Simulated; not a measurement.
TePd: a prediction, then the measurements

Level of theory: DFT PBEsol, scalar-relativistic, plane waves, PAW.

Plane waves to 420 eV, a k mesh through Γ of 12×12×8 on the computed 4-atom cell and Gaussian smearing (0.10 eV); no spin polarisation.

Relaxed structure, symmetry kept:

```cif
data_structure
_symmetry_space_group_name_H-M 'P6_3/mmc'
_symmetry_Int_Tables_number 194
_cell_length_a 4.1570
_cell_length_b 4.1570
_cell_length_c 5.6180
_cell_angle_alpha 90.000
_cell_angle_beta 90.000
_cell_angle_gamma 120.000
_cell_volume 84.07
loop_
_atom_site_label
_atom_site_type_symbol
_atom_site_symmetry_multiplicity
_atom_site_Wyckoff_symbol
_atom_site_fract_x
_atom_site_fract_y
_atom_site_fract_z
_atom_site_occupancy
Te1 Te 2 c 0.33333 0.66667 0.25000 1
Pd1 Pd 2 a 0.00000 0.00000 0.00000 1
```

```json
{
  "Space group": "P6_3/mmc (No. 194)",
  "Volume per atom": "21.02 Å³",
  "Formation energy from the elements' standard states (uncorrected)": "-0.378 eV/atom",
  "Kohn–Sham band gap": "none (metal)",
  "Density of states at the Fermi level": "1.85 states/eV per cell",
  "Löwdin character within 0.5 eV of the Fermi level": "Te 5p 58 %, Pd 4d 33 %, unprojected 6 %",
  "Bulk modulus": "116 GPa",
  "Its pressure derivative": "5.1",
  "Bader charges (e)": "Te (2 in the cell) 0.22, Pd (2 in the cell) -0.22"
}
```

Spin-orbit coupling is left out, which matters for the bands of heavy elements.

**Measured values to compare with.**

From “PdTe a 4.5K Type II BCS Superconductor”, 2014, arxiv:1411.1181, for a powder of TePd at 300 K: lattice constant a 4.15331 ± 0.00015 Å; lattice constant c 5.6732 ± 0.0004 Å.

A measured lattice constant a of TePd is 4.15331 Å (300 K; powder; the paper above); the calculated 4.157 Å misses it by +0.1 %. 2 values of this kind are on record (4.152 to 4.15331 Å); this one was drawn at random among those near their median, those with a stated uncertainty first. A measured lattice constant c of TePd is 5.6732 Å (300 K; powder; the paper above); the calculated 5.618 Å misses it by -1.0 %. 2 values of this kind are on record (5.671 to 5.6732 Å); this one was drawn at random among those near their median, those with a stated uncertainty first. The calculation is for 0 K without zero-point motion.

Timing: 8 of the runs behind this took 1.6 to 78 s of wall time each (median 40 s), on 1 to 4 threads of Arm Neoverse V2 (where recorded). Of these: PBEsol fixed-volume relaxation (4 runs), 29 to 49 s each on one thread; PBEsol cell relaxation, 69 s on one thread; PBEsol single point, 78 s on one thread. Launch command of the longest: `dft run input.yaml --threads 1 --pin off --max-ram 2560MiB --backend cpu --events-out ev --progress --plain --runs-dir out`. Each time covers all that its run computed. Some hosts were shared with other jobs. The program was a development build.
